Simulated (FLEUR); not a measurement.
# HgSe (F-43m) in FLEUR: further runs, part 2 of 2

FLEUR MaX-R8.1 (patched build s14). Earlier steps stand in the parts before.

**5. Equation of state, LDA exchange alone (X-alpha), 28.07 Å³/atom**

Changes to inp.xml since step 4:

```diff
@@ -24,3 +24,3 @@
       <xi:include xmlns:xi="http://www.w3.org/2001/XInclude" href="sym.xml"> </xi:include>
-      <bulkLattice scale="0.9864848297">
+      <bulkLattice scale="1.0000000000">
          <bravaisMatrix>
```

Command:

```sh
$ inpgen -f crystal.txt -profile fastHighL
$ # inp.xml edited to the form shown
$ fleur
```

The run converged. Its results:

* Free energy: -600465.3206 eV
* Band gap on the k mesh: none (metal or under the smearing width)
* Valence electrons inside the program's atomic spheres: Hg 17.35; Se 13.94 (radii Hg 2.23, Se 2.23 bohr)

Caveat: the plane-wave cutoff is short for the semicore states, which can make moduli rough.

**6. Equation of state, LDA exchange alone (X-alpha), 29.19 Å³/atom (volume scaled by 1.04)**

Changes to inp.xml since step 5:

```diff
@@ -24,3 +24,3 @@
       <xi:include xmlns:xi="http://www.w3.org/2001/XInclude" href="sym.xml"> </xi:include>
-      <bulkLattice scale="1.0000000000">
+      <bulkLattice scale="1.0131594038">
          <bravaisMatrix>
```

Potentials or basis: all-electron, FLAPW.

Command:

```sh
$ inpgen -f crystal.txt -profile fastHighL
$ # inp.xml edited to the form shown
$ fleur
```

Results (log left out):

- Free energy: -600465.3423 eV
- Band gap on the k mesh: none (metal or under the smearing width)
- Valence electrons inside the program's atomic spheres: Hg 17.34; Se 13.91 (radii Hg 2.23, Se 2.23 bohr)

Caveat: the plane-wave cutoff is short for the semicore states, which can make moduli rough.

**7. Equation of state, LDA exchange alone (X-alpha), 29.75 Å³/atom (volume scaled by 1.06)**

Changes to inp.xml since step 6:

```diff
@@ -24,3 +24,3 @@
       <xi:include xmlns:xi="http://www.w3.org/2001/XInclude" href="sym.xml"> </xi:include>
-      <bulkLattice scale="1.0131594038">
+      <bulkLattice scale="1.0196128224">
          <bravaisMatrix>
```

Command:

```sh
$ inpgen -f crystal.txt -profile fastHighL
$ # inp.xml edited to the form shown
$ fleur
```

It converged, with:

| Quantity | Value |
| --- | --- |
| Free energy | -600465.3438 eV |
| Band gap on the k mesh | none (metal or under the smearing width) |
| Valence electrons inside the program's atomic spheres | Hg 17.33; Se 13.90 (radii Hg 2.23, Se 2.23 bohr) |

Caveat: the plane-wave cutoff is short for the semicore states, which can make moduli rough.

**8. Equation of state, LDA exchange alone (X-alpha)**

Potentials or basis: all-electron, FLAPW.

No new run: the results of the series are fitted here.

What came out:

| Quantity | Value |
| --- | --- |
| Equilibrium volume | 29.58 Å³/atom (rough: see the caveat) |
| Bulk modulus | 42 GPa (rough) |

Energy against volume, from the lowest point:
```
volume (Å³/atom)  energy (meV/atom)
          26.383              62.45
          26.944              40.18
          28.067              11.63
          29.189               0.80
          29.751               0.00
```

Caveat: the fit is doubtful: noisy points or a state that changes with volume; the plane-wave cutoff is short for the semicore states, which can make moduli rough.
